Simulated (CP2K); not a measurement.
YC2:

```xyz
3
Lattice="4.0415 0.0000 0.0000 0.6960 3.9812 0.0000 -2.3688 -1.9906 2.6001" Properties=species:S:1:pos:R:3 pbc="T T T"
Y     0.0000    0.0000    0.0000
C     2.8657    2.4082    0.0000
C     1.8718    1.5730    0.0000
```

- Program: CP2K 2026.2
- Task: single point
- Functional: PBEsol
- Potentials or basis: POTENTIAL_UZH Y GTH-PBE-q11, C GTH-PBE-q4; TZVP-MOLOPT-PBE-GTH basis
- Density cutoff: 6123 eV
- k mesh: 10 × 10 × 10
- Occupations: fermi-dirac, width 0.05 eV
- Spin: no spin polarisation

On this cell: pressure -2.2 GPa; largest force 0.466 eV/Å; band gap on the k mesh none (metal or under the smearing width).

The same run follows on a disturbed copy (atoms moved at random, drawn with an rms of 0.05 Å):

```
CELL_PARAMETERS angstrom
4.04153 0.00000 0.00000
0.69600 3.98115 0.00000
-2.36877 -1.99058 2.60010
ATOMIC_POSITIONS crystal
Y 0.00290 0.98726 0.99608
C 0.61059 0.60825 0.99871
C 0.38413 0.38665 0.99504
```

What changes?

The energy (extrapolated to zero smearing) moves by +42.3 meV/atom; pressure -7.2 GPa; largest force 3.342 eV/Å; band gap on the k mesh none (metal or under the smearing width).

Forces in eV/Å, atoms in the order of the input:
```
Y   -0.068  0.299  0.014
C   -2.523 -2.191 -0.067
C    2.592  1.893  0.055
```

Stress tensor (GPa, compression positive):
```
-10.32  -6.20  -0.05
 -6.20  -8.04  -0.04
 -0.05  -0.04  -3.10
```

Caveats: the potentials were made for another functional, which shifts forces and pressure; the basis of atomic orbitals isn't converged, which shifts pressures, moduli and gaps.

Run times: of two timed runs behind this (PBEsol single point; inputs of 3 atoms), the shorter needed 1.9 min of wall time and the longer 2.9 min, on one thread of Arm Neoverse V2. Launch command: `OMP_NUM_THREADS=1 cp2k.psmp -i yc2_scf.inp -o yc2_scf.out`. The hosts were shared with other jobs.
